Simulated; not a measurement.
## PbS: the effect of functional

Crystal: PbS.

```
Pb S
1.0
     2.09373   -6.03098    0.00000
     2.09373    6.03098    0.00000
     0.00000    0.00000    4.30766
Pb S
2 2
Cartesian
  2.0937 4.4561 1.0769
  2.0937 -4.4561 3.2307
  2.0937 1.7514 1.0769
  2.0937 -1.7514 3.2307
```

Measurements of this composition are mostly on another form, of space group No. 225.

The cell isn't the ideal one: volume scaled by 1.02.

Alike in all runs:

| Quantity | Value |
| --- | --- |
| Program | unnamed code |
| Task | single point |
| Potentials or basis | all-electron LAPW, scalar-relativistic |
| Cutoff | 199 eV (chosen from the basis error) |
| Basis error allowed | 0.002 eV/atom |
| k mesh | 7 × 7 × 6 |
| Occupations | fermi-dirac, width 0.05 eV |
| Spin | no spin polarisation |

Q: One run gave: gap on the mesh 1.57 eV; pressure -1.1 GPa; largest force 0.13 eV/Å. Which functional did it use?
A. PBEsol
B. LDA
C. r2SCAN

A: C.

```csv
functional,gap on the mesh (eV),pressure (GPa),largest force (eV/Å)
LDA,1.15,-4.4,0.23
PBEsol,1.20,-2.8,0.15
r2SCAN,1.57,-1.1,0.13
```

Caveats: spin-orbit coupling is left out, which as a rule narrows the gap of such compounds by several tenths of an eV; an odd mesh through Γ misses points on the zone boundary, where band edges often lie.

Wall times with 4 atoms in the input: LDA single point, 30 s; PBEsol single point, 33 s; r2SCAN single point, 35 s. They ran on 2 threads of Arm Neoverse V1. Launch command: `dft run input.yaml --threads 2 --pin off --max-ram 6144MiB --backend cpu --events-out ev --progress --plain --runs-dir out`. Each time covers all that its run computed. The hosts were shared with other jobs. The program was a development build.
